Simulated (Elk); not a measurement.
The cell is COD entry 1523854, as deposited and not checked against the literature; nothing was relaxed.

A run on PrHg: DFT, AM05, all-electron APW+lo, Dirac cores, scalar-relativistic bands (Elk 11.2.3 with local patches). The input:

```
tasks
  0
  110
  115
  15

xctype
  30

rgkmax
  8.0

gmaxvr
  16.0

lmaxapw
  10

lmaxo
  7

lmaxi
  3

nrmtscf
  2.0

nempty
  8

epspot
  1e-06

epsengy
  1e-05

maxscl
  120

hmaxvr
  6.0

lradstp
  4

swidth
  0.001

reducebf
  0.5

spinpol
  .true.

tforce
  .true.

sppath
  './'

avec
  7.17906954745 0.00000000000 0.00000000000
  0.00000000000 7.17906954745 0.00000000000
  0.00000000000 0.00000000000 7.17906954745

atoms
  2
  'Pr.in'
  1
  0.500000000000 0.500000000000 0.500000000000   0.000 0.000 -0.500
  'Hg.in'
  1
  0.000000000000 0.000000000000 0.000000000000   0.000 0.000 0.000

ngridk
  9 9 9
```

Sphere radii set in the species files: Hg 2.80, Pr 2.80 bohr.

Messages:

```
Error(init0): requested spin-polarised run with spin-unpolarised
 exchange-correlation functional
```

Did this run give a result to trust?

No result was made: Error(init0): requested spin-polarised run with spin-unpolarised exchange-correlation functional.

The Elk run behind this (2 atoms in its input) lasted 0.02 s of wall time on one thread (processor not recorded). Command: `OMP_NUM_THREADS=1 elk`.
